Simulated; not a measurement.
Crystal: LaTl3.

```
CELL_PARAMETERS angstrom
4.79900 0.00000 0.00000
0.00000 4.79900 0.00000
0.00000 0.00000 4.79900
ATOMIC_POSITIONS crystal
Tl 0.50000 0.50000 0.00000
Tl 0.50000 0.00000 0.50000
Tl 0.00000 0.50000 0.50000
La 0.00000 0.00000 0.00000
```

```yaml
Program: an electronic-structure code
Task: single point
Functional: PBE
Potentials_or_basis: built-in PAW
Cutoff: "420 eV (not typed: the program's choice for these potentials)"
k_mesh: 6 × 6 × 6
Occupations: fermi-dirac, width 0.05 eV
Spin: no spin polarisation
```

On this cell: pressure 3.4 GPa; largest force zero by symmetry; band gap on the k mesh none (metal or under the smearing width).

The same run follows on a disturbed copy (atoms moved at random, drawn with an rms of 0.05 Å):

```
Tl La
1.0
     4.79900    0.00000    0.00000
     0.00000    4.79900    0.00000
     0.00000    0.00000    4.79900
Tl La
3 1
Direct
  0.50575 0.49416 0.00072
  0.49225 0.00485 0.50191
  0.00575 0.49584 0.48843
  0.99923 0.00753 0.00862
```

Question: What does the disturbed cell give?

Answer: The energy (extrapolated to zero smearing) moves by +8.0 meV/atom; pressure 3.5 GPa; largest force 0.466 eV/Å; band gap on the k mesh none (metal or under the smearing width).

Forces on the atoms (eV/Å):
```
Tl  -0.047  0.240 -0.089
Tl   0.144 -0.140  0.116
Tl  -0.081  0.222  0.309
La  -0.017 -0.323 -0.336
```

Stress tensor (GPa, compression positive):
```
 3.52 -0.08  0.05
-0.08  3.59  0.10
 0.05  0.10  3.53
```

Of two timed runs behind this (PBE single point; inputs of 4 atoms), the shorter took 2 s of wall time and the longer 16 s, on 2 threads of Arm Neoverse V1. Launch command: `dft run input.yaml --threads 2 --pin off --max-ram 5120MiB --backend cpu --events-out ev --progress --plain --runs-dir out`. The hosts were shared, and the program was a development build.
